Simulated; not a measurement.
Level of theory: DFT PBE, scalar-relativistic, plane waves, PAW, and for the lanthanide a 4f-in-core norm-conserving potential. All cells share a 660 eV cutoff and Γ-centred k meshes spaced at most about 0.3 Å⁻¹ (about 0.25 or finer for metals, 2π included). No spin polarisation.

Each guess is relaxed in cell and atoms at zero pressure, on a coarse mesh first where it starts far from rest and then on a converged one. The steps can't lower the symmetry of the start, but it can rise. Energies are static (0 K, no zero-point motion).

Two unrelaxed guesses for PrBr3:

A.

```
Pr Br
1.0
     4.00483    0.00000    0.00000
     0.00000    4.00483    0.00000
     0.00000    0.00000    8.11623
Pr Br
1 3
Cartesian
  2.0024 2.0024 4.0581
  0.0000 0.0000 6.0662
  0.0000 0.0000 2.0500
  2.0024 2.0024 0.0000
```

B.

```
Pr Br
1.0
     3.84261    2.21853    3.17246
    -3.84261    2.21853    3.17246
     0.00000   -4.43707    3.17246
Pr Br
1 3
Direct
  0.00000 0.00000 0.00000
  0.50000 0.27500 0.72500
  0.72500 0.50000 0.27500
  0.27500 0.72500 0.50000
```

Problem. Where do they end, and which end is lower?

Solution. B ends lower, by 0.47 eV/atom. A: P4/mmm at 32.5 Å³/atom → P4/mmm at 27.3 Å³/atom; B: R32 at 40.6 Å³/atom → R32 at 38.8 Å³/atom. Counting Br atoms around Pr (those within 1.25 times the shortest such distance or 1.15 times the sum of covalent radii, 1.27 where that leaves under three), the end of A has Pr 10 and the end of B has Pr 6. End of A. Conventional cell: a = 4.010 Å, c = 6.800 Å. Pr has 10 Br at 3.23–3.40 Å and 4 Pr at 4.01 Å; around Br on a site of symmetry 4mm lie 1 Br at 3.11 Å, 4 Pr at 3.23 Å, 4 Br at 3.38 Å, 1 Br at 3.69 Å and 4 Br at 4.01 Å; Br on a site of symmetry 4/mmm has 8 Br at 3.38 Å, 2 Pr at 3.40 Å and 4 Br at 4.01 Å. End of B. Conventional cell: a = 6.951 Å, c = 11.127 Å. Pr has 6 Br at 2.95 Å; Br is surrounded by 2 Pr at 2.95 Å.

Cells without such a test can be saddle points. Shaken at random and relaxed again, the end of B came back. Neither end is the lowest form computed: that has space group P6_3/m (No. 176), is reached from a cell as deposited in COD and lies 95 meV/atom below the better end.

Some candidate types were left out of the draw beforehand, so a known form may be missing.

The lanthanide is trivalent by construction, without f bands, f moments or other valences.
